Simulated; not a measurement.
Crystal: VS2.

```xyz
3
Lattice="3.2697 0.0000 0.0000 -1.6348 2.8316 0.0000 0.0000 0.0000 5.9331" Properties=species:S:1:pos:R:3 pbc="T T T"
V     0.0000    0.0000    0.0000
S     0.0000    1.8877    1.4202
S     1.6348    0.9439    4.5128
```

The cell is a database's computed one.

* Program: an electronic-structure code
* Task: relaxation of cell and atoms
* Functional: BLYP
* Dispersion: D4
* Potentials or basis: built-in PAW
* Cutoff: 420 eV (not typed: the program's choice for these potentials)
* k mesh: 9 × 9 × 5
* Occupations: fermi-dirac, width 0.05 eV
* Spin: collinear spin, ferromagnetic start
* Starting moments: [2.0, 0.0, 0.0] μB

At the start: volume 18.31 Å³/atom.

**Question.** How do energy, volume and symmetry change on relaxing?

**Answer.** It ends after 6 steps and the volume is 16.94 Å³/atom (-7.5 %); space group P-3m1 (No. 164, to 0.05 Å); moment 0.57 μB per cell.

Step by step:
```csv
step,energy change (eV),largest force (eV/Å),volume (Å³)
1,0.0000,0.3750,54.93
2,-0.0310,0.4277,49.64
3,-0.0483,0.0414,51.36
4,-0.0496,0.0283,51.01
5,-0.0498,0.0040,50.81
6,-0.0495,0.0040,50.81
```

Final structure:
```
CELL_PARAMETERS angstrom
3.22669 0.00000 0.00000
-1.61335 2.79440 0.00000
0.00000 0.00000 5.63537
ATOMIC_POSITIONS crystal
V 0.00000 0.00000 0.00000
S 0.33333 0.66667 0.25706
S 0.66667 0.33333 0.74294
```

Caveat: the plane-wave basis is chosen anew once the cell has moved, so the energies of steps on either side of that aren't comparable; the PAW data sets come from PBE, with cores solved anew for the run's functional, which leaves a small shift of forces and pressure.

Time and hardware: the BLYP+D4 cell relaxation behind this (3 atoms in its input) needed 6.4 s on 2 threads of AMD EPYC 9R45 (Zen 5), with a peak memory of 0.54 GiB. Launch command: `dft run input.yaml --threads 2 --pin off --max-ram 5632MiB --backend cpu --events-out ev --progress --plain --runs-dir out`. The host was shared with other jobs. The program was a development build.
